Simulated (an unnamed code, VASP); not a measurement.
# TiSe2 in VASP and in the unnamed code

INCAR

```
SYSTEM = TiSe2
  ALGO = Normal
  EDIFF = 1E-6
  EDIFFG = -0.01
  ENCUT = 680
  GGA = PE
  IBRION = 2
  ISIF = 3
  ISMEAR = -1
  LASPH = .True.
  LCHARG = .False.
  LREAL = .False.
  LWAVE = .False.
  NELM = 80
  NSW = 60
  PREC = Accurate
  SIGMA = 0.05
```

The input KPOINTS:

```
k-points
0
Gamma
  9 9 5
  0 0 0
```

The input POSCAR:

```
TiSe2
1.0
    3.5360000000      0.0000000000      0.0000000000
   -1.7680000000      3.0622658278      0.0000000000
    0.0000000000      0.0000000000      6.0040000000
Se Ti
2 1
Direct
    0.6666666667      0.3333333333      0.7448000000
    0.3333333333      0.6666666667      0.2552000000
    0.0000000000      0.0000000000      0.0000000000
```

input.yaml

```yaml
crystal:
  lattice:
    - [3.536, 0.0, 0.0]
    - [-1.768, 3.0622658278, 0.0]
    - [0.0, 0.0, 6.004]
  atoms:
    - { symbol: Se, position: [0.6666666667, 0.3333333333, 0.7448] }
    - { symbol: Se, position: [0.3333333333, 0.6666666667, 0.2552] }
    - { symbol: Ti, position: [0.0, 0.0, 0.0] }
hamiltonian:
  xc: pbe
  pseudopotentials: { kind: paw }
kpoints:
  mp_grid: { grid: [9, 9, 5] }
scf:
  occupations: { method: fermi_dirac, width: 0.05 }
output:
  forces: true
  stress: true
relax:
  f_tol: 0.01
  max_steps: 40
  cell: { stress_tol: 0.05 }
```

Alike in both runs: task relaxation of cell and atoms; functional PBE; k mesh 9 × 9 × 5; occupations fermi-dirac, width 0.05 eV; no spin polarisation.

|  | VASP | unnamed code |
| --- | --- | --- |
| version | VASP 6.6.1 | unnamed code |
| potentials or method | VASP PAW PBE potentials, release 64 (Se_GW, Ti_sv_GW) | unnamed-code PAW |
| plane-wave cutoff (eV) | 680 | 420 |
| valence electrons in the cell | 24 | 44 |

|  | VASP | unnamed code | unnamed code less VASP |
| --- | --- | --- | --- |
| relaxed volume (Å³/atom) | 23.42 | 24.40 | +0.976 |
| relaxed cell length with the largest relative difference (Å) | 6.478 | 6.737 | +0.2590 |
| energy change over the relaxation (meV/atom) | -7 | -10 | -3.0 |

The two sets of potentials don't hold the same shells in valence.

Caveats: this functional lacks dispersion, which binds the layers, so the pressure and a relaxed spacing across them are unreliable; the plane-wave basis is chosen anew once the cell has moved, so the energies of steps on either side of that aren't comparable (unnamed code); the volume moved by +13 % from the deposited cell, more than functionals usually miss (unnamed code). PBE usually gives volumes a little too large and moduli too small. Zero-point motion and thermal expansion aren't in these numbers.

Time and hardware:

- unnamed code: 117 s of wall time on 2 threads of an Intel Xeon at 2.5 GHz (Skylake/Cascade Lake), started by `dft run input.yaml --threads 2 --pin off --max-ram 5632MiB --backend cpu --events-out ev --progress --plain --runs-dir out`.

Each run was timed once on a shared host, so it is rough. The unnamed code's time covers its whole relaxation, of 11 steps. The unnamed code was a development build.
